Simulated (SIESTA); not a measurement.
The system is AlAs.

```
As Al
1.0
     0.00000    2.83040    2.83040
     2.83040    0.00000    2.83040
     2.83040    2.83040    0.00000
As Al
1 1
Direct
  0.75000 0.75000 0.75000
  0.00000 0.00000 0.00000
```

| Property | Result |
| --- | --- |
| Program | SIESTA 5.4.2 |
| Task | relaxation of cell and atoms |
| Functional | RPBE |
| Potentials or basis | PseudoDojo 0.4 standard (PBE files) |
| Basis | DZP (energy shift 0.002 Ry; radii capped at 9.5 bohr) |
| Grid cutoff | 500 Ry |
| Energy shift | 0.002 Ry |
| k mesh | 8 × 8 × 8 |
| Occupations | fermi-dirac, width 0.05 eV |
| Spin | no spin polarisation |

At the start: pressure 5.4 GPa; volume 22.67 Å³/atom.

Problem. How do energy, volume and symmetry change on relaxing?

Solution. Over 3 steps the energy falls by 26.3 meV/atom and the volume is 24.34 Å³/atom (+7.3 %); space group F-43m (No. 216, to 0.05 Å).

Step by step:
```tsv
step	energy change (eV)	largest force (eV/Å)	pressure (GPa)	volume (Å³)
1	0.0000	0.0003	5.35	45.35
2	-0.0055	0.0003	5.05	45.52
3	-0.0527	0.0008	0.02	48.67
```

Final structure:
```
As Al
1.0
     0.00088    2.89836    2.89836
     2.89836    0.00088    2.89836
     2.89836    2.89836    0.00088
As Al
1 1
Direct
  0.75003 0.75003 0.75003
  0.99997 0.99997 0.99997
```

Caveat: semicore shells carry a single zeta, which can move pressures by several GPa and volumes by a few percent; the potentials were made for another functional, which shifts forces and pressure; the basis of atomic orbitals isn't converged, which shifts pressures, moduli and gaps.

The RPBE cell relaxation behind this (2 atoms in its input) took 1.8 min on one thread of Arm Neoverse V1. The command was `siesta < AlAs.fdf > AlAs.out 2>&1`. The host was shared with other jobs.
